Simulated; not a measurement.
The system is CaCl2 (Hydrophilite).

```
CELL_PARAMETERS angstrom
6.24000 0.00000 0.00000
0.00000 6.43000 0.00000
0.00000 0.00000 4.20000
ATOMIC_POSITIONS crystal
Ca 0.50000 0.50000 0.50000
Ca 0.00000 0.00000 0.00000
Cl 0.22500 0.82500 0.50000
Cl 0.77500 0.17500 0.50000
Cl 0.72500 0.67500 0.00000
Cl 0.27500 0.32500 0.00000
```

Base run:

| Quantity | Value |
| --- | --- |
| Program | unnamed code |
| Functional | PBE0 |
| Potentials or basis | built-in PAW |
| Cutoff | 420 eV (not typed: the program's choice for these potentials) |
| k mesh | 4 × 4 × 4 |
| Occupations | fermi-dirac, width 0.05 eV |
| Spin | no spin polarisation |

Its results: band gap on the k mesh 7.71 eV, direct; pressure 0.4 GPa; largest force 0.185 eV/Å.

Problem. The run is repeated on the same cell with these changes: functional from PBE0 to HSE06. What comes out?

Solution. Band gap on the k mesh 6.97 eV, direct; pressure 0.5 GPa; largest force 0.184 eV/Å.

Caveats: the PAW data sets come from PBE, with cores solved anew for the run's functional, which leaves a small shift of forces and pressure; the thresholds are loose for stress.

Wall-clock times with 6 atoms in the input: PBE0 band structure, 72 s; HSE06 band structure, 89 s. They ran on one NVIDIA H100 GPU, with 2 threads of AMD EPYC 7R13 (Zen 3). The times give a sense of scale, and aren't a controlled comparison. The hosts were shared, and the program was a development build.
